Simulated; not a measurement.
## HfPRu: the effect of Hubbard term

The system is HfPRu.

```
Hf Ru P
1.0
     6.39821    0.00000    0.00000
    -3.19910    5.54101    0.00000
     0.00000    0.00000    3.76749
Hf Ru P
3 3 3
Direct
  0.58351 0.00000 0.50000
  0.41649 0.41649 0.50000
  0.00000 0.58351 0.50000
  0.00000 0.24640 0.00000
  0.75360 0.75360 0.00000
  0.24640 0.00000 0.00000
  0.00000 0.00000 0.50000
  0.33333 0.66667 0.00000
  0.66667 0.33333 0.00000
```

The cell comes from a database or a generator and needn't be the stable form of this composition.

Alike in all runs:

| Property | Result |
| --- | --- |
| Program | unnamed code |
| Task | projected density of states |
| Functional | PBEsol |
| Potentials or basis | built-in PAW |
| Cutoff | 420 eV (not typed: the program's choice for these potentials) |
| k mesh | 5 × 5 × 7 |
| Occupations | fermi-dirac, width 0.05 eV |
| Spin | no spin polarisation |
| Hubbard projectors | ortho-atomic (the default) |
| Double counting | fll (the default) |

```tsv
Hubbard term	pressure (GPa)	largest force (eV/Å)
none	-3.1	0.12
Hf d U = 1 eV, Ru d U = 1 eV	-2.2	0.03
Hf d U = 2 eV, Ru d U = 2 eV	-1.3	0.08
Hf d U = 3 eV, Ru d U = 3 eV	?	?
Hf d U = 4 eV, Ru d U = 4 eV	1.1	0.36
Hf d U = 5 eV, Ru d U = 5 eV	2.6	0.53
Hf d U = 6 eV, Ru d U = 6 eV	4.3	0.71
Hf d U = 8 eV, Ru d U = 8 eV	8.5	1.11
```

**Question.** What does the run with Hubbard term Hf d U = 3 eV, Ru d U = 3 eV give?

**Answer.** Pressure -0.1 GPa; largest force 0.21 eV/Å.

Worked out: A parabola through the other rows of the pressure, of slope 1.23 GPa per eV there, gives -0.2 GPa, against the run's -0.1. A parabola through the other rows of the largest force, of slope 0.104 eV/Å per eV there, gives 0.23 eV/Å, against the run's 0.21.

Caveats: the PAW data sets come from PBE, with cores solved anew for the run's functional, which leaves a small shift of forces and pressure; the density of states is complete only up to the lowest level of the last band computed; U without spin polarisation on a metal has little footing (some runs); the U is typed as a test and isn't derived for this compound (some runs); forces of over 1 eV/Å show positions far from the minimum, so gaps and moduli don't describe the material at rest (some runs).

Cost: 8 timed runs behind this (inputs of 9 atoms) needed 32 to 37 s of wall time each (median 36 s), on 4 threads of Arm Neoverse V2. Launch command: `dft run input.yaml --threads 4 --pin off --max-ram 11264MiB --backend cpu --events-out ev --progress --plain --runs-dir out`. The hosts were shared, and the program was a development build.
